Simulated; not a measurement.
Bi2O3 (P-3m1) from a database structure, relaxed with r2SCAN+rVV10. Space group P-3m1 (No. 164), trigonal; conventional cell a = 3.851 Å, c = 5.895 Å, 15.14 Å³ an atom. Around Bi lie 7 O at 2.29–2.65 Å; around O lie 4 Bi at 2.29–2.34 Å; around O lie 6 Bi at 2.65 Å.

The axes x, y and z are those of this cell:
```xyz
5
Lattice="3.8511 0.0000 0.0000 -1.9256 3.3352 0.0000 0.0000 0.0000 5.8954" Properties=species:S:1:pos:R:3 pbc="T T T"
Bi    1.9256    1.1117    4.4612
Bi    0.0000    2.2234    1.4343
O     1.9256    1.1117    2.1725
O     0.0000    2.2234    3.7230
O     0.0000    0.0000    0.0000
```

Unstrained: HSE06 gives an indirect gap of 1.971 eV, from M to L; the least direct gap is 2.414 eV at L. Meshes: HSE06 6×6×4. Strains are changes of length per length. After each strain the atoms were relaxed again with r2SCAN+rVV10 within the symmetry that the strain leaves, so tilts or polar shifts that break it weren't tested; points keep the names that they have in the unstrained zone. The values are computed, spin-unpolarised, and not measurements.

(1) Apply uniaxial +1.92 % along z, other directions held. How far does the gap move, against the unstrained cell?

(2) Apply uniaxial -2.05 % along y, other directions held. How far does the gap move, against the unstrained cell?

(3) Estimate what isotropic +4.57 % on every length does to the gap.

(4) Order the strained cells by their HSE06 gap, smallest first.
A. uniaxial +1.92 % along z, other directions held
B. isotropic +4.57 % on every length
C. uniaxial -2.05 % along y, other directions held

## Answers

(1) HSE06: the gap goes from 1.971 to 2.004 eV (+0.033 eV).

(2) HSE06: the gap goes from 1.971 to 1.850 eV (-0.121 eV); the L points, equivalent before, split by 156 meV, and the conduction bottom lies at those like (0, 1/2, 1/2).

(3) HSE06: the gap goes from 1.971 to 1.973 eV (+0.002 eV).

(4) C (1.85 eV), B (1.97 eV), A (2.00 eV).

Spin-orbit coupling is left out; in compounds of Pb, Bi, Tl or Hg it can lower a gap by up to about 1 eV, split its edges or invert the bands.

The meshes of the hybrids are coarse, so their gaps aren't converged to the digits shown.

Run times: 4 timed runs behind this (HSE06 single point; inputs of 5 atoms) took 79 to 90 s of wall time each, on 4 threads of Arm Neoverse V1. Launch command: `dft run input.yaml --threads 4 --pin off --max-ram 4608MiB --backend cpu --events-out ev --progress --plain --runs-dir out`. The hosts were shared, so the times are rough. The program was a development build.
